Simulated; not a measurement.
**YTe under pressure**

Method: DFT PBE, scalar-relativistic, plane waves, PAW. Run with 420 eV cutoff, 12×12×12 k-mesh, Gaussian smearing of 0.10 eV, no spin polarisation.

Starting point, cell and atoms relaxed:

```
CELL_PARAMETERS angstrom
0.00000 3.08400 3.08400
3.08400 0.00000 3.08400
3.08400 3.08400 0.00000
ATOMIC_POSITIONS crystal
Y 0.00000 0.00000 0.00000
Te 0.50000 0.50000 0.50000
```

Cell and atoms are relaxed at each pressure within the symmetry of the start, at zero temperature, so transitions that lower the symmetry aren't seen. The k-mesh given is that at zero pressure and may differ at others. a, b and c are the lengths of the cell vectors above.

A cell with an odd number of electrons and no spin polarisation is a metal by construction and may be lower with spin.

| P (GPa) | V (Å³/atom) | V/V0 | a (Å) | b (Å) | c (Å) |
| --- | --- | --- | --- | --- | --- |
| -3 | 31.00 | 1.057 | 4.442 | 4.442 | 4.442 |
| 0 | 29.33 | 1.000 | 4.361 | 4.361 | 4.361 |
| 3 | 28.08 | 0.957 | 4.299 | 4.299 | 4.299 |
| 8 | 26.46 | 0.902 | 4.214 | 4.214 | 4.214 |
| 15 | 24.80 | 0.845 | 4.124 | 4.124 | 4.124 |
| 30 | 22.38 | 0.763 | 3.985 | 3.985 | 3.985 |
| 60 | 19.52 | 0.666 | 3.808 | 3.808 | 3.808 |

Q: What bulk modulus and pressure derivative fit these points?

A: A third-order Birch–Murnaghan fit gives B0 = 63 GPa and B0' = 4.2.

Timing: 7 of the runs behind this (inputs of 2 atoms) took 9.7 to 28 s of wall time each (median 18 s), on 1 to 2 threads of Arm Neoverse V2 (where recorded). Of these: PBE cell relaxation, 9.7 s on 2 threads. Some hosts were shared with other jobs. The program was a development build.
